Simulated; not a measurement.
Ba2HN (from a published structure, hydrogen sites as listed) (r2SCAN geometry), in the program:

```cif
data_structure
_symmetry_space_group_name_H-M 'P 1'
_symmetry_Int_Tables_number 1
_cell_length_a 7.2838
_cell_length_b 7.2838
_cell_length_c 7.2838
_cell_angle_alpha 31.936
_cell_angle_beta 31.936
_cell_angle_gamma 31.936
_cell_volume 96.06
loop_
_atom_site_label
_atom_site_type_symbol
_atom_site_fract_x
_atom_site_fract_y
_atom_site_fract_z
_atom_site_occupancy
Ba1 Ba 0.23908 0.23908 0.23908 1
Ba2 Ba 0.76092 0.76092 0.76092 1
H1 H 0.00000 0.00000 0.00000 1
N1 N 0.50000 0.50000 0.50000 1
```

G0W0@PBE with 361 empty bands, a screening cutoff of 140 eV and a 4×4×4 mesh (PAW, contour deformation) gives 1.723 eV over the mesh points, from a PBE gap of 1.097 eV; it sums over 374 bands with 349 plane waves in the screening and a wave cutoff of 420 eV. G0W0 values are finite-basis, finite-mesh values. No spin polarisation; the structure comes from an open crystallographic database, the properties from the calculation.

**Question.** Estimate the gap with frequency model Godby-Needs pole.

**Answer.** 1.660 eV (-0.063 eV), from a Kohn-Sham gap of 1.097 eV.

**Question.** Estimate the gap with empty bands 156, screening cutoff 80 eV.

**Answer.** 1.579 eV (-0.144 eV), from a Kohn-Sham gap of 1.097 eV.

Spin-orbit coupling is left out.

Time and hardware: 3 timed runs behind this (inputs of 4 atoms) took 49 s to 4.5 min of wall time each, on 2 threads of Intel Xeon Platinum 8488C (Sapphire Rapids). Launch command: `dft run input.yaml --threads 2 --pin off --max-ram 3686MiB --backend cpu --events-out ev --progress --plain --runs-dir out`. The hosts were shared, and the program was a development build.
